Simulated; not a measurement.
# FeAgO2 (R-3m): energies of magnetic orders

An exercise on one series of results from a longer session: the logs are not shown, and one member is left open.

Computed with an electronic-structure code (DFT PBE, scalar-relativistic, plane waves, PAW, unless a step's input says otherwise).

## The system as given

The structure is trigonal, space group R-3m (No. 166). Conventional cell: a = 3.063 Å, b = 3.063 Å, c = 18.851 Å, α = 90.00°, β = 90.00°, γ = 120.00°. Around Fe (site symmetry -3m) lie 6 O at 2.05 Å. Ag (site symmetry -3m) has 2 O at 2.09 Å as nearest neighbours. O (site symmetry 3m) is surrounded by 3 Fe at 2.05 Å and 1 Ag at 2.09 Å.

As a file:

```cif
data_structure
_symmetry_space_group_name_H-M 'R-3m:H'
_symmetry_Int_Tables_number 166
_cell_length_a 3.0625
_cell_length_b 3.0625
_cell_length_c 18.8508
_cell_angle_alpha 90.000
_cell_angle_beta 90.000
_cell_angle_gamma 120.000
_cell_volume 153.12
loop_
_atom_site_label
_atom_site_type_symbol
_atom_site_symmetry_multiplicity
_atom_site_Wyckoff_symbol
_atom_site_fract_x
_atom_site_fract_y
_atom_site_fract_z
_atom_site_occupancy
Fe1 Fe 3 b 0.66667 0.33333 0.83333 1
Ag1 Ag 3 a 0.00000 0.00000 0.00000 1
O1 O 6 c 0.33333 0.66667 0.77780 1
```

An earlier run at PBE left this cell at 12.760 Å³/atom and 0.01 GPa (10×10×10 mesh).

The first run:

input.yaml

```yaml
crystal:
  lattice:
    - [1.5312726893, -0.8840806994, 12.5671922621]
    - [0.0, 1.7681613987, 12.5671922621]
    - [-1.5312726893, -0.8840806994, 12.5671922621]
  atoms:
    - { symbol: Fe, position: [0.25, 0.25, 0.25], spin: 5.0 }
    - { symbol: Ag, position: [0.0, 0.0, 0.0] }
    - { symbol: O, position: [0.0555665589, 0.0555665589, 0.0555665589] }
    - { symbol: O, position: [0.4444334411, 0.4444334411, 0.4444334411] }
    - { symbol: Fe, position: [0.75, 0.75, 0.75], spin: 5.0 }
    - { symbol: Ag, position: [0.5, 0.5, 0.5] }
    - { symbol: O, position: [0.5555665589, 0.5555665589, 0.5555665589] }
    - { symbol: O, position: [0.9444334411, 0.9444334411, 0.9444334411] }
basis:
  ecutwfc: 420
  ecutrho_ratio: 4
kpoints:
  mp_grid: { grid: [8, 8, 8] }
hamiltonian:
  xc: pbe
scf:
  occupations: { method: gaussian, width: 0.05 }
  lower_state_search: "off"
output:
  forces: true
  stress: true
  eigenvalues: true
  populations: true
magnetization:
  spin_polarized: true
```

The run is started by

```
dft run input.yaml --threads 2 --pin off --max-ram 5120MiB --backend cpu --events-out ev --progress --plain --runs-dir out
```

Steps of the session up to this table: Ferromagnetic, larger cell; Antiferromagnetic, propagation vector (0, 0, 3/2); Antiferromagnetic, propagation vector (0, -1/2, 1/2); Antiferromagnetic, propagation vector (-1/2, 0, 1); No spin polarisation.

One table of the session follows, with a row left open; its other results are not shown here.

| order | above the lowest (meV/atom) | largest moment (μB) | pressure (GPa) |
| --- | --- | --- | --- |
| ferromagnetic | ? | ? | ? |
| antiferromagnetic, propagation vector (0, 0, 3/2) | 28.8 | 3.78 | 0.0 |
| antiferromagnetic, propagation vector (0, -1/2, 1/2) | 1.1 | 3.64 | -1.5 |
| antiferromagnetic, propagation vector (-1/2, 0, 1) | 0.0 | 3.64 | -1.6 |
| no spin polarisation | 165.4 | 0.00 | -16.3 |

Estimate the missing values for ferromagnetic.

As computed: above the lowest (meV/atom): 32.7; largest moment (μB): 3.77; pressure (GPa): 0.0. In the column «above the lowest (meV/atom)» it lies between antiferromagnetic, propagation vector (0, 0, 3/2) (28.8) and no spin polarisation (165.4).

The first row is the run of the earlier session that started with parallel moments (-3301.0073 eV/atom).

Limits of these values: Only these orders were tried, at zero temperature; the one found in experiment may not be among them. Warnings in the runs' records: given moment on shells.

Wall time of the runs with 4 to 8 atoms in the input, where recorded: PBE single point (7 runs), 8.3 to 85 s each; PBE cell relaxation (2 runs), 3.3 to 8 min each. They ran on 2 threads of Intel Xeon at 2.5 GHz (Skylake/Cascade Lake). The times give a sense of scale, and aren't a controlled comparison. The hosts were shared, so the times are rough. The program was a development build.
